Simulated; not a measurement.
**Ba5B3ClO9: O-17 NMR of the central transition**

Cell: a Materials Project structure (computed, not necessarily an observed phase), taken as it stands.

```cif
data_Ba5B3ClO9
_symmetry_space_group_name_H-M 'C222_1'
_symmetry_Int_Tables_number 20
_cell_length_a 10.6073
_cell_length_b 15.1364
_cell_length_c 7.9909
_cell_angle_alpha 90.000
_cell_angle_beta 90.000
_cell_angle_gamma 90.000
loop_
_atom_site_label
_atom_site_type_symbol
_atom_site_symmetry_multiplicity
_atom_site_Wyckoff_symbol
_atom_site_fract_x
_atom_site_fract_y
_atom_site_fract_z
Ba1 Ba 4 a 0.2388 0.0000 0.0000
Ba3 Ba 8 c 0.8655 0.8704 0.0564
Ba7 Ba 4 b 0.5000 0.8630 0.2500
Ba9 Ba 4 b 0.5000 0.1411 0.2500
B11 B 8 c 0.6945 0.2905 0.0314
B15 B 4 a 0.6275 0.0000 0.0000
Cl Cl 4 b 0.5000 0.5471 0.2500
O19 O 4 a 0.4947 0.0000 0.0000
O21 O 8 c 0.3207 0.8113 0.9921
O25 O 8 c 0.6436 0.7913 0.0143
O29 O 8 c 0.3089 0.9985 0.6526
O33 O 8 c 0.6208 0.3505 0.1192
```

One atom of each set is listed; the run and its k-mesh use a cell of 36 atoms with edges of 9.24, 9.24, 7.99 Å.

All values are calculated (DFT, PBE, plane waves and PAW, scalar-relativistic, 420 eV cutoff, Γ-centred 3×3×3 k-points, Fermi–Dirac smearing 0.02 eV), not measured.

O-17 has I = 5/2 and Q = -25.58 mb (Pyykkö 2018); at 35.2 T its Larmor frequency is ν₀ = 203.3 MHz. Only the quadrupole interaction is simulated: positions count from each site's isotropic chemical shift, and J coupling is left out, as are shift anisotropy and dipolar coupling, which fast spinning averages.

**Question.** Simulate the second-order pattern (fast magic-angle spinning, Gaussian broadening 0.04 kHz) of site O29 (1 B at 1.39 Å; also 5 Ba at 2.82–3.16 Å).

**Answer.** The calculation gives C_Q = 3.66 MHz and η = 0.48, so ν_Q = 0.549 MHz and the centre of gravity lies at -2.10 ppm (-0.426 kHz).

```json
{"offset (kHz)": "-1.078", "height": "0"}
{"offset (kHz)": "-1.043", "height": "2"}
{"offset (kHz)": "-1.007", "height": "7"}
{"offset (kHz)": "-0.972", "height": "9"}
{"offset (kHz)": "-0.936", "height": "9"}
{"offset (kHz)": "-0.901", "height": "9"}
{"offset (kHz)": "-0.865", "height": "10"}
{"offset (kHz)": "-0.830", "height": "12"}
{"offset (kHz)": "-0.794", "height": "24"}
{"offset (kHz)": "-0.759", "height": "32"}
{"offset (kHz)": "-0.723", "height": "34"}
{"offset (kHz)": "-0.688", "height": "37"}
{"offset (kHz)": "-0.652", "height": "42"}
{"offset (kHz)": "-0.617", "height": "50"}
{"offset (kHz)": "-0.581", "height": "81"}
{"offset (kHz)": "-0.546", "height": "100"}
{"offset (kHz)": "-0.510", "height": "79"}
{"offset (kHz)": "-0.475", "height": "71"}
{"offset (kHz)": "-0.439", "height": "69"}
{"offset (kHz)": "-0.404", "height": "71"}
{"offset (kHz)": "-0.368", "height": "76"}
{"offset (kHz)": "-0.333", "height": "91"}
{"offset (kHz)": "-0.297", "height": "95"}
{"offset (kHz)": "-0.262", "height": "75"}
{"offset (kHz)": "-0.226", "height": "63"}
{"offset (kHz)": "-0.191", "height": "57"}
{"offset (kHz)": "-0.155", "height": "52"}
{"offset (kHz)": "-0.120", "height": "48"}
{"offset (kHz)": "-0.084", "height": "45"}
{"offset (kHz)": "-0.049", "height": "30"}
{"offset (kHz)": "-0.013", "height": "4"}
{"offset (kHz)": "0.022", "height": "0"}
```

Time and hardware: the run behind this (36 atoms in its input) needed 7.8 min of wall time on one thread of AMD EPYC (Zen 3), with a peak memory of 1.3 GiB. Command: `dft run input.yaml --threads 1 --pin off --max-ram 3072MiB --backend cpu --events-out ev --progress --plain --runs-dir out`. The host was shared, and the program was a development build.
